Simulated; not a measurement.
The system is BaF2 (Frankdicksonite).

```xyz
3
Lattice="0.0000 3.1000 3.1000 3.1000 0.0000 3.1000 3.1000 3.1000 0.0000" Properties=species:S:1:pos:R:3 pbc="T T T"
Ba    0.0000    0.0000    0.0000
F     4.6501    4.6501    4.6501
F     1.5500    1.5500    1.5500
```

- Program: an electronic-structure code
- Task: relaxation of cell and atoms
- Functional: LDA
- Potentials or basis: built-in PAW
- Cutoff: 420 eV (not typed: the program's choice for these potentials)
- k mesh: 8 × 8 × 8
- Occupations: fermi-dirac, width 0.05 eV
- Spin: no spin polarisation

At the start: volume 19.86 Å³/atom.

How do energy, volume and symmetry change on relaxing?

It ends after 7 steps and the volume is 18.41 Å³/atom (-7.3 %); space group Fm-3m (No. 225, to 0.05 Å).

Step by step:
```csv
step,energy change (eV),largest force (eV/Å),volume (Å³)
1,0.0000,0.0000,59.58
2,-0.0739,0.0000,55.98
3,-0.0769,0.0000,55.45
4,-0.0767,0.0000,55.50
5,-0.0667,0.0000,55.50
6,-0.0680,0.0000,55.22
7,-0.0668,0.0000,55.22
```

Final structure:
```
Ba F
1.0
     0.00000    3.02245    3.02245
     3.02245    0.00000    3.02245
     3.02245    3.02245    0.00000
Ba F
1 2
Direct
  0.00000 0.00000 0.00000
  0.75000 0.75000 0.75000
  0.25000 0.25000 0.25000
```

Caveat: the plane-wave basis is chosen anew once the cell has moved, so the energies of steps on either side of that aren't comparable; the pressure holds a Pulay correction of +0.6 GPa for the finite cutoff; the PAW data sets come from PBE, with cores solved anew for the run's functional, which leaves a small shift of forces and pressure.

Time and hardware: the LDA cell relaxation behind this (3 atoms in its input) needed 6.9 s (wall time) on 2 threads of Arm Neoverse V1, with a peak memory of 0.33 GiB. Launch command: `dft run input.yaml --threads 2 --pin off --max-ram 5632MiB --backend cpu --events-out ev --progress --plain --runs-dir out`. The host was shared, and the program was a development build.
